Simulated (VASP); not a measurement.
**SiC in VASP: a PBE single point**

What does VASP give for SiC (zincblende), the cell held fixed? Runs: PBE.

The runs shown are made with VASP 6.6.1. PAW datasets, plane waves. (Simulation; spin polarisation is off.)

### Step 1. Starting point

The cell comes from an earlier relaxation with r2SCAN in another program.

It is cubic, F-43m (No. 216); a = 4.356 Å in the conventional setting, 10.33 Å³ an atom. Around Si lie 4 C at 1.89 Å; around C lie 4 Si at 1.89 Å.

Coordinates:

```cif
data_structure
_symmetry_space_group_name_H-M 'F-43m'
_symmetry_Int_Tables_number 216
_cell_length_a 4.3561
_cell_length_b 4.3561
_cell_length_c 4.3561
_cell_angle_alpha 90.000
_cell_angle_beta 90.000
_cell_angle_gamma 90.000
_cell_volume 82.66
loop_
_atom_site_label
_atom_site_type_symbol
_atom_site_symmetry_multiplicity
_atom_site_Wyckoff_symbol
_atom_site_fract_x
_atom_site_fract_y
_atom_site_fract_z
_atom_site_occupancy
Si1 Si 4 a 0.00000 0.00000 0.00000 1
C1 C 4 d 0.25000 0.25000 0.75000 1
```

### Step 2. Single point with PBE

INCAR reads:

```
ENCUT = 520.000000
SIGMA = 0.020000
EDIFF = 1.00e-07
GGA = PE
PREC = Accurate
IBRION = -1
ISIF = 2
ISMEAR = -1
NBANDS = 11
NELM = 120
NSW = 0
LASPH = .TRUE.
LCHARG = .FALSE.
LWAVE = .FALSE.
LREAL = .FALSE.
```

KPOINTS reads:

```
KPOINTS created by Atomic Simulation Environment
0
Gamma
10 10 10
0 0 0
```

KPOINTS_OPT reads:

```
special points
6
Reciprocal
0.0000000000 0.0000000000 0.0000000000 1
0.5000000000 0.0000000000 0.5000000000 1
0.5000000000 0.2500000000 0.7500000000 1
0.3750000000 0.3750000000 0.7500000000 1
0.5000000000 0.5000000000 0.5000000000 1
0.6250000000 0.2500000000 0.6250000000 1
```

POSCAR reads:

```
Si C
 1.0000000000000000
    -0.0000000000000000    2.1780523603502222    2.1780523603502222
     2.1780523603502222   -0.0000000000000000    2.1780523603502222
     2.1780523603502222    2.1780523603502222    0.0000000000000000
 Si  C
   1   1
Cartesian
  0.0000000000000000 -0.0000000000000000 -0.0000000000000000
  1.0890261801751111  1.0890261801751111  1.0890261801751111
```

Potentials: the recommended PBE PAW datasets, 8 valence electrons in the neutral cell.

On the command line:

```console
$ mpirun -np 1 vasp_std
```

What does the calculation give? Wanted: for each run, gap; pressure.

**Answer**, as computed:

```
level  gap (eV)  pressure (GPa)
  PBE      1.36            3.51
```

In words: A measured gap is 2.4 eV (indirect; quoted in “Insight into the structural, elastic and electronic properties of a new orthorhombic 6O-SiC polytype”, 2020, pmc:7200658). The misses are: PBE -1.04 eV; PBE comes nearest. The calculation is for fixed nuclei; the measurement holds lattice motion too.

**Sources of the measured values.**

From “Insight into the structural, elastic and electronic properties of a new orthorhombic 6O-SiC polytype”, 2020, pmc:7200658, for a bulk crystal of SiC: band gap 2.4 eV (indirect).

Timing: the PBE single point behind this (2 atoms in its input) needed 12 s of wall time on one MPI rank of Intel Xeon Platinum 8488C. The host was shared, so the time is rough.
